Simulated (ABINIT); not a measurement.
This ABINIT 10.8.3 (patched build) run on LaS needs a look.

Contents of run.abi:

```
# Pseudopotentials
pp_dirpath "./"
pseudos "La.GGA_PBE-dft.xml, S.GGA_PBE-dft.xml"

# Structure
acell 3*1.0
rprim
     0.0000000000     5.5312283668     5.5312283668
     5.5312283668     0.0000000000     5.5312283668
     5.5312283668     5.5312283668     0.0000000000
ntypat 2
znucl 57 16
natom 2
typat 1 2
xred
     0.0000000000     0.0000000000     0.0000000000
     0.5000000000     0.5000000000     0.5000000000

# Plane-wave basis
ecut 18.0
pawecutdg 36.0

# k points
kptopt 1
ngkpt 1 1 1
nshiftk 1
shiftk 0.0 0.0 0.0

# Exchange and correlation
ixc -497498
usekden 1
pawxcdev 0

# Bands and occupations
nband 16
occopt 3
tsmear 0.00183747

# SCF cycle
nstep 80
tolvrs 1.0e-7

# Output
iomode 3
prtwf 0
prtden 0
prteig 0
prtebands 0
enunit 2
```

Potentials or basis: unnamed-code PAW PBE default generated set, frozen core.

Launch:

```console
$ mpirun --bind-to none -np 4 abinit run.abi > log 2>&1
```

run.abo:

```text
[... set-up lines left out ...]
 ETOT  1  -13.720462098446    -1.372E+01 4.749E-01 7.479E+00
 ETOT  2  -13.624553261283     9.591E-02 4.245E-02 1.301E+00
 ETOT  3  -13.623844589719     7.087E-04 2.273E-02 2.918E-01
 ETOT  4  -13.624285186077    -4.406E-04 1.700E-03 1.500E-02
 ETOT  5  -13.624427913997    -1.427E-04 1.046E-03 5.167E-04
 ETOT  6  -13.624438224625    -1.031E-05 8.939E-05 3.401E-05
 ETOT  7  -13.624438639160    -4.145E-07 3.193E-05 2.650E-06
 ETOT  8  -13.624438644216    -5.056E-09 2.730E-06 2.545E-07
 ETOT  9  -13.624438646130    -1.913E-09 1.044E-06 1.455E-08

 At SCF step    9       nres2   =  1.45E-08 < tolvrs=  1.00E-07 =>converged.

Result for kinetic energy density :

--------------------------------------------------------------------------------
 Total kinetic energy density [Ha/Bohr^3]
)     Maximum=    4.7811E-01  at reduced coord.    0.4889    0.5111    0.5111
[... 112 lines left out ...]
  sigma(2 2)= -9.34388656E-04  sigma(3 1)=  0.00000000E+00
  sigma(3 3)= -9.34388656E-04  sigma(2 1)=  0.00000000E+00

-Cartesian components of stress tensor (GPa)         [Pressure=  2.7491E+01 GPa]
- sigma(1 1)= -2.74906634E+01  sigma(3 2)=  0.00000000E+00
- sigma(2 2)= -2.74906634E+01  sigma(3 1)=  0.00000000E+00
- sigma(3 3)= -2.74906634E+01  sigma(2 1)=  0.00000000E+00

== END DATASET(S) ==============================================================
================================================================================

 -outvars: echo values of variables after computation  --------
            acell      1.0000000000E+00  1.0000000000E+00  1.0000000000E+00 Bohr
           etotal     -1.3624438646E+01
            fcart     -0.0000000000E+00 -0.0000000000E+00 -0.0000000000E+00
                      -0.0000000000E+00 -0.0000000000E+00 -0.0000000000E+00
            rprim      0.0000000000E+00  5.5312283668E+00  5.5312283668E+00
                       5.5312283668E+00  0.0000000000E+00  5.5312283668E+00
                       5.5312283668E+00  5.5312283668E+00  0.0000000000E+00
           strten     -9.3438865600E-04 -9.3438865600E-04 -9.3438865600E-04
                       0.0000000000E+00  0.0000000000E+00  0.0000000000E+00
           xangst      0.0000000000E+00  0.0000000000E+00  0.0000000000E+00
                       2.9269999980E+00  2.9269999980E+00  2.9269999980E+00
             xred      0.0000000000E+00  0.0000000000E+00  0.0000000000E+00
                       5.0000000000E-01  5.0000000000E-01  5.0000000000E-01
 Calculation completed.
```

**Question.** What happened, and what is wrong with the input?

**Answer.** The calculation finished and met its thresholds. The input holds a flaw that was put in on purpose: single k point (ngkpt = 1 × 1 × 1). The program doesn't stop on it, so the numbers can't be trusted though the run ends normally.

A sound run on the same cell differs in these lines of the main input:
```diff
@@ -25 +25 @@
-ngkpt 1 1 1
+ngkpt 8 8 8
@@ -40 +40 @@
-nstep 80
+nstep 100
```

Of two timed runs behind this (inputs of 2 atoms), the shorter took 36 s of wall time and the longer 48 s, on 4 MPI ranks of Arm Neoverse V2. The hosts were shared, so the times are rough.
